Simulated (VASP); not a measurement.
# BaO: phonon dispersion from a supercell

BaO, Fm-3m (no. 225), 2 atoms in the cell. PBE, phonon dispersion from a supercell; PAW potentials Ba_sv, O (PBE set).

Geometry: relaxed with this functional; Supercell: 3 × 3 × 3; Long-range dipole term: yes.

## Input

INCAR.step1:
```
SYSTEM = BaO
ALGO = Normal
EDIFF = 1E-8
ENCUT = 400
GGA = PE
ISMEAR = 0
KPAR = 8
LASPH = .TRUE.
LCHARG = .FALSE.
LEPSILON = .TRUE.
LREAL = .FALSE.
LWAVE = .FALSE.
NELM = 120
PREC = Accurate
SIGMA = 0.02
```

INCAR.step2:
```
SYSTEM = BaO
ALGO = Normal
EDIFF = 1E-7
ENCUT = 400
GGA = PE
IBRION = 6
ISIF = 2
ISMEAR = 0
KPAR = 2
LASPH = .TRUE.
LCHARG = .FALSE.
LPHON_DISPERSION = .TRUE.
LPHON_POLAR = .TRUE.
LREAL = .FALSE.
LWAVE = .FALSE.
NELM = 120
NFREE = 2
NSW = 1
PHON_BORN_CHARGES = 2.7239 0.0000 0.0000 0.0000 2.7239 0.0000 0.0000 0.0000 2.7239 -2.7239 0.0000 0.0000 0.0000 -2.7239 0.0000 0.0000 0.0000 -2.7239
PHON_DIELECTRIC = 4.2515 0.0000 0.0000 0.0000 4.2515 0.0000 0.0000 0.0000 4.2515
PHON_G_CUTOFF = 8
PHON_NWRITE = -2
POTIM = 0.015
PREC = Accurate
SIGMA = 0.02
```

INCAR.step3, as INCAR.step2 but for:
```
+ CHECKPOINT_FD = CONTINUE
+ PHON_DOS = 2
```

KPOINTS.step1:
```
k-points
0
Gamma
  10 10 10
```

KPOINTS.step2:
```
Automatic mesh
0
Gamma
  2 2 2
  0 0 0
```

QPOINTS.step2:
```
path GXWKGLUWLK,UX
8
line-mode
reciprocal
 0.0000000000  0.0000000000  0.0000000000  G
 0.5000000000  0.0000000000  0.5000000000  X

 0.5000000000  0.0000000000  0.5000000000  X
 0.5000000000  0.2500000000  0.7500000000  W

 0.5000000000  0.2500000000  0.7500000000  W
 0.3750000000  0.3750000000  0.7500000000  K

 0.3750000000  0.3750000000  0.7500000000  K
 0.0000000000  0.0000000000  0.0000000000  G

 0.0000000000  0.0000000000  0.0000000000  G
 0.5000000000  0.5000000000  0.5000000000  L

 0.5000000000  0.5000000000  0.5000000000  L
 0.6250000000  0.2500000000  0.6250000000  U

 0.6250000000  0.2500000000  0.6250000000  U
 0.5000000000  0.2500000000  0.7500000000  W

 0.5000000000  0.2500000000  0.7500000000  W
 0.5000000000  0.5000000000  0.5000000000  L

 0.5000000000  0.5000000000  0.5000000000  L
 0.3750000000  0.3750000000  0.7500000000  K

 0.6250000000  0.2500000000  0.6250000000  U
 0.5000000000  0.0000000000  0.5000000000  X
```

QPOINTS.step3:
```
q mesh
0
Gamma
  12 12 12
  0 0 0
```

POSCAR.step1:
```
BaO
1.0
    0.0000000000      2.8063435913      2.8063435913
    2.8063435913      0.0000000000      2.8063435913
    2.8063435913      2.8063435913      0.0000000000
Ba O
1 1
Direct
    0.0000000000      0.0000000000      0.0000000000
    0.5000000000      0.5000000000      0.5000000000
```

POSCAR.step2:
```
BaO
 1.0000000000000000
     0.0000000000000000    8.4190307740063304    8.4190307740063304
     8.4190307740063304    0.0000000000000000    8.4190307740063304
     8.4190307740063304    8.4190307740063304    0.0000000000000000
 Ba  O
  27  27
Direct
  0.0000000000000000  0.0000000000000000 -0.0000000000000000
  0.0000000000000000  0.0000000000000000  0.3333333333333333
  0.0000000000000000  0.0000000000000000  0.6666666666666666
  0.0000000000000000  0.3333333333333333 -0.0000000000000000
 -0.0000000000000001  0.3333333333333333  0.3333333333333334
  0.0000000000000001  0.3333333333333335  0.6666666666666665
  0.0000000000000000  0.6666666666666666 -0.0000000000000000
  0.0000000000000001  0.6666666666666667  0.3333333333333333
 -0.0000000000000001  0.6666666666666665  0.6666666666666667
  0.3333333333333333  0.0000000000000000 -0.0000000000000000
  0.3333333333333333 -0.0000000000000001  0.3333333333333334
  0.3333333333333335  0.0000000000000001  0.6666666666666665
  0.3333333333333333  0.3333333333333333 -0.0000000000000000
  0.3333333333333333  0.3333333333333333  0.3333333333333333
  0.3333333333333333  0.3333333333333333  0.6666666666666667
  0.3333333333333333  0.6666666666666666 -0.0000000000000000
  0.3333333333333334  0.6666666666666667  0.3333333333333332
  0.3333333333333336  0.6666666666666669  0.6666666666666664
  0.6666666666666666  0.0000000000000000 -0.0000000000000000
  0.6666666666666667  0.0000000000000001  0.3333333333333333
  0.6666666666666665 -0.0000000000000001  0.6666666666666667
  0.6666666666666666  0.3333333333333333 -0.0000000000000000
  0.6666666666666667  0.3333333333333334  0.3333333333333332
  0.6666666666666669  0.3333333333333336  0.6666666666666664
  0.6666666666666666  0.6666666666666666 -0.0000000000000000
  0.6666666666666666  0.6666666666666666  0.3333333333333334
  0.6666666666666666  0.6666666666666666  0.6666666666666666
  0.1666666666666667  0.1666666666666667  0.1666666666666667
  0.1666666666666666  0.1666666666666666  0.4999999999999999
  0.1666666666666666  0.1666666666666666  0.8333333333333334
  0.1666666666666666  0.4999999999999999  0.1666666666666667
  0.1666666666666666  0.4999999999999999  0.4999999999999999
  0.1666666666666667  0.4999999999999998  0.8333333333333333
  0.1666666666666667  0.8333333333333334  0.1666666666666666
  0.1666666666666664  0.8333333333333333  0.5000000000000001
  0.1666666666666667  0.8333333333333333  0.8333333333333333
  0.4999999999999999  0.1666666666666666  0.1666666666666667
  0.4999999999999999  0.1666666666666666  0.4999999999999999
  0.4999999999999998  0.1666666666666667  0.8333333333333333
  0.4999999999999999  0.4999999999999999  0.1666666666666666
  0.4999999999999999  0.4999999999999999  0.4999999999999999
  0.4999999999999998  0.4999999999999998  0.8333333333333333
  0.4999999999999999  0.8333333333333334  0.1666666666666666
  0.5000000000000002  0.8333333333333335  0.4999999999999998
  0.4999999999999998  0.8333333333333333  0.8333333333333335
  0.8333333333333334  0.1666666666666667  0.1666666666666666
  0.8333333333333333  0.1666666666666664  0.5000000000000001
  0.8333333333333333  0.1666666666666667  0.8333333333333333
  0.8333333333333334  0.4999999999999999  0.1666666666666666
  0.8333333333333335  0.5000000000000002  0.4999999999999998
  0.8333333333333334  0.4999999999999999  0.8333333333333334
  0.8333333333333333  0.8333333333333333  0.1666666666666667
  0.8333333333333333  0.8333333333333333  0.5000000000000000
  0.8333333333333333  0.8333333333333333  0.8333333333333333
```

Commands (each step's output is kept before the next begins):
```
cat potpaw_PBE.64/Ba_sv/POTCAR potpaw_PBE.64/O/POTCAR > POTCAR
cp INCAR.step1 INCAR
cp KPOINTS.step1 KPOINTS
cp POSCAR.step1 POSCAR
mpirun -np 8 vasp_std > vasp.out
rm WAVECAR CHG
cp INCAR.step2 INCAR
cp KPOINTS.step2 KPOINTS
cp POSCAR.step2 POSCAR
cp QPOINTS.step2 QPOINTS
mpirun -np 8 vasp_std > vasp.out
cp INCAR.step3 INCAR
cp QPOINTS.step3 QPOINTS
mpirun -np 8 vasp_std > vasp.out
```

## Result

- Vibrational free energy at 300 K (eV/atom): -0.0331
- Highest frequency (cm⁻¹): 379
- Zero-point energy (eV/atom): 0.0288
- Vibrational entropy at 300 K (k_B/atom): 4.454

Frequencies at the special points (cm⁻¹):

| point | branches |
|---|---|
| X | 83, 83, 113, 130, 130, 176 |
| W | 94, 106, 106, 179, 179, 250 |
| K | 76, 111, 112, 174, 185, 246 |
| L | 59, 59, 158, 221, 221, 373 |
| U | 76, 111, 112, 174, 185, 246 |

Harmonic vibrations by temperature:

| K | free energy (meV/atom) | entropy (k_B/atom) | C_V (k_B/atom) |
|---|---|---|---|
| 0 | 28.8 | 0.000 | 0.000 |
| 50 | 27.9 | 0.603 | 1.094 |
| 100 | 23.0 | 1.690 | 2.027 |
| 200 | 0.8 | 3.338 | 2.654 |
| 300 | -33.1 | 4.454 | 2.832 |
| 400 | -75.1 | 5.279 | 2.902 |
| 600 | -177.0 | 6.468 | 2.955 |
| 800 | -296.2 | 7.321 | 2.974 |
| 1000 | -428.3 | 7.986 | 2.983 |

Limits: the cell was relaxed beforehand at a higher cutoff and on a dense mesh; whether these settings would do for relaxing it wasn't tried; k meshes are divided by the supercell and rounded up, and q points that don't fit into a supercell are interpolated.

VASP 6.6.1 took 2063 s on 8 cores (Intel Xeon Platinum 8375C @ 2.90GHz (Ice Lake)), a shared host.
